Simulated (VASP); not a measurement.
# MgO: parallel tempering

MgO, Fm-3m (no. 225), 8 atoms in the cell. PBE, parallel tempering; PAW potentials Mg, O (PBE set).

Ensemble: parallel tempering; Temperatures (K): 300, 330, 363, 399; Steps between swap attempts: 5.

## Input

01/INCAR:
```
GGA = PE
PREC = Normal
ENCUT = 400
EDIFF = 1e-05
NELMIN = 4
NELM = 60
ALGO = Normal
LREAL = Auto
LASPH = .TRUE.
ISMEAR = 0
SIGMA = 0.05
ISYM = 0
LWAVE = .FALSE.
LCHARG = .FALSE.
IBRION = 0
NSW = 400
POTIM = 1.0
ISIF = 2
RANDOM_SEED = 983354 0 0
MDALGO = 1
ANDERSEN_PROB = 0.1
IMAGES = 4
LTEMPER = .TRUE.
NTEMPER = 5
TEBEG = 300
TEEND = 300
```

02/INCAR:
```
GGA = PE
PREC = Normal
ENCUT = 400
EDIFF = 1e-05
NELMIN = 4
NELM = 60
ALGO = Normal
LREAL = Auto
LASPH = .TRUE.
ISMEAR = 0
SIGMA = 0.05
ISYM = 0
LWAVE = .FALSE.
LCHARG = .FALSE.
IBRION = 0
NSW = 400
POTIM = 1.0
ISIF = 2
RANDOM_SEED = 983355 0 0
MDALGO = 1
ANDERSEN_PROB = 0.1
IMAGES = 4
LTEMPER = .TRUE.
NTEMPER = 5
TEBEG = 330
TEEND = 330
```

03/INCAR:
```
GGA = PE
PREC = Normal
ENCUT = 400
EDIFF = 1e-05
NELMIN = 4
NELM = 60
ALGO = Normal
LREAL = Auto
LASPH = .TRUE.
ISMEAR = 0
SIGMA = 0.05
ISYM = 0
LWAVE = .FALSE.
LCHARG = .FALSE.
IBRION = 0
NSW = 400
POTIM = 1.0
ISIF = 2
RANDOM_SEED = 983356 0 0
MDALGO = 1
ANDERSEN_PROB = 0.1
IMAGES = 4
LTEMPER = .TRUE.
NTEMPER = 5
TEBEG = 363
TEEND = 363
```

04/INCAR:
```
GGA = PE
PREC = Normal
ENCUT = 400
EDIFF = 1e-05
NELMIN = 4
NELM = 60
ALGO = Normal
LREAL = Auto
LASPH = .TRUE.
ISMEAR = 0
SIGMA = 0.05
ISYM = 0
LWAVE = .FALSE.
LCHARG = .FALSE.
IBRION = 0
NSW = 400
POTIM = 1.0
ISIF = 2
RANDOM_SEED = 983357 0 0
MDALGO = 1
ANDERSEN_PROB = 0.1
IMAGES = 4
LTEMPER = .TRUE.
NTEMPER = 5
TEBEG = 399
TEEND = 399
```

INCAR:
```
GGA = PE ; PREC = Normal
ENCUT = 400 ; EDIFF = 1E-5
NELMIN = 4 ; NELM = 60
ALGO = Normal ; LREAL = Auto
LASPH = T ; ISMEAR = 0
SIGMA = 0.05 ; ISYM = 0
LWAVE = F ; LCHARG = F
IBRION = 0 ; NSW = 400
POTIM = 1.0 ; ISIF = 2
RANDOM_SEED = 983354 0 0 ; MDALGO = 1
ANDERSEN_PROB = 0.1 ; IMAGES = 4
LTEMPER = T ; NTEMPER = 5
TEBEG = 300 ; TEEND = 300
```

KPOINTS:
```
k-points
0
Monkhorst-Pack
  2 2 2
```

01/POSCAR:
```
MgO
1.0
    4.1940027854      0.0000000000      0.0000000000
    0.0000000000      4.1940027854      0.0000000000
    0.0000000000      0.0000000000      4.1940027854
Mg O
4 4
Direct
    0.0000000000      0.0000000000      0.0000000000
    0.0000000000      0.5000000000      0.5000000000
    0.5000000000      0.0000000000      0.5000000000
    0.5000000000      0.5000000000      0.0000000000
    0.5000000000      0.0000000000      0.0000000000
    0.5000000000      0.5000000000      0.5000000000
    0.0000000000      0.0000000000      0.5000000000
    0.0000000000      0.5000000000      0.0000000000
```

02/POSCAR:
```
MgO
1.0
    4.1940027854      0.0000000000      0.0000000000
    0.0000000000      4.1940027854      0.0000000000
    0.0000000000      0.0000000000      4.1940027854
Mg O
4 4
Direct
    0.0000000000      0.0000000000      0.0000000000
    0.0000000000      0.5000000000      0.5000000000
    0.5000000000      0.0000000000      0.5000000000
    0.5000000000      0.5000000000      0.0000000000
    0.5000000000      0.0000000000      0.0000000000
    0.5000000000      0.5000000000      0.5000000000
    0.0000000000      0.0000000000      0.5000000000
    0.0000000000      0.5000000000      0.0000000000
```

03/POSCAR:
```
MgO
1.0
    4.1940027854      0.0000000000      0.0000000000
    0.0000000000      4.1940027854      0.0000000000
    0.0000000000      0.0000000000      4.1940027854
Mg O
4 4
Direct
    0.0000000000      0.0000000000      0.0000000000
    0.0000000000      0.5000000000      0.5000000000
    0.5000000000      0.0000000000      0.5000000000
    0.5000000000      0.5000000000      0.0000000000
    0.5000000000      0.0000000000      0.0000000000
    0.5000000000      0.5000000000      0.5000000000
    0.0000000000      0.0000000000      0.5000000000
    0.0000000000      0.5000000000      0.0000000000
```

04/POSCAR:
```
MgO
1.0
    4.1940027854      0.0000000000      0.0000000000
    0.0000000000      4.1940027854      0.0000000000
    0.0000000000      0.0000000000      4.1940027854
Mg O
4 4
Direct
    0.0000000000      0.0000000000      0.0000000000
    0.0000000000      0.5000000000      0.5000000000
    0.5000000000      0.0000000000      0.5000000000
    0.5000000000      0.5000000000      0.0000000000
    0.5000000000      0.0000000000      0.0000000000
    0.5000000000      0.5000000000      0.5000000000
    0.0000000000      0.0000000000      0.5000000000
    0.0000000000      0.5000000000      0.0000000000
```

Commands:
```
cat potpaw_PBE.64/Mg/POTCAR potpaw_PBE.64/O/POTCAR > POTCAR
mpirun -np 4 vasp_std > vasp.out
```

## Result

Mean potential energy by target temperature, over all images (they swap their temperatures):

| Target temperature (K) | Mean potential energy (eV/atom) |
|---|---|
| 300 | -5.9192 |
| 330 | -5.9170 |
| 363 | -5.9171 |
| 399 | -5.9169 |

01/OSZICAR:
```
N       E                     dE             d eps       ncg     rms          rms(c)
DAV:   1     0.140993059703E+03    0.14099E+03   -0.13955E+04   168   0.112E+03
DAV:   2    -0.451585310802E+02   -0.18615E+03   -0.17394E+03   212   0.267E+02
DAV:   3    -0.537476526947E+02   -0.85891E+01   -0.85670E+01   208   0.630E+01
DAV:   4    -0.538026053046E+02   -0.54953E-01   -0.54935E-01   198   0.553E+00
DAV:   5    -0.538031153019E+02   -0.51000E-03   -0.50996E-03   203   0.503E-01    0.142E+01
DAV:   6    -0.477204702043E+02    0.60826E+01   -0.27231E+01   188   0.328E+01    0.443E+00
DAV:   7    -0.476816360601E+02    0.38834E-01   -0.32439E-01   188   0.435E+00    0.274E+00
DAV:   8    -0.476605307580E+02    0.21105E-01   -0.10481E-01   198   0.362E+00    0.409E-01
DAV:   9    -0.476579233573E+02    0.26074E-02   -0.13888E-02   208   0.788E-01    0.115E-01
DAV:  10    -0.476583814168E+02   -0.45806E-03   -0.75777E-04   168   0.206E-01    0.358E-02
DAV:  11    -0.476583695156E+02    0.11901E-04   -0.40707E-05   208   0.460E-02    0.110E-02
DAV:  12    -0.476583683112E+02    0.12044E-05   -0.15715E-05    84   0.275E-02
[... left out ...]
    399 T=   340. E= -.47060445E+02 F= -.47367821E+02 E0= -.47367821E+02  EK= 0.30738E+00 SP= 0.00E+00 SK= 0.00E+00
[... last step whole ...]
       N       E                     dE             d eps       ncg     rms          rms(c)
DAV:   1    -0.473607901089E+02    0.70359E-02   -0.14024E-01   168   0.344E+00    0.574E-02
DAV:   2    -0.473614438443E+02   -0.65374E-03   -0.68968E-03   208   0.602E-01    0.370E-02
DAV:   3    -0.473614196724E+02    0.24172E-04   -0.30670E-05   176   0.503E-02    0.261E-02
DAV:   4    -0.473613982358E+02    0.21437E-04   -0.68920E-05   208   0.750E-02    0.379E-03
DAV:   5    -0.473613994554E+02   -0.12196E-05   -0.12938E-05   144   0.279E-02
    400 T=   354. E= -.47041311E+02 F= -.47361399E+02 E0= -.47361399E+02  EK= 0.32009E+00 SP= 0.00E+00 SK= 0.00E+00
```

Limits: 400 fs of 8 atoms are too short for converged averages; the cell is only 4.2 Å across, so each atom moves in step with near copies of itself.

VASP 6.6.1 took 1209 s on 4 cores (Intel Xeon 6975P-C (Granite Rapids)), a shared host.
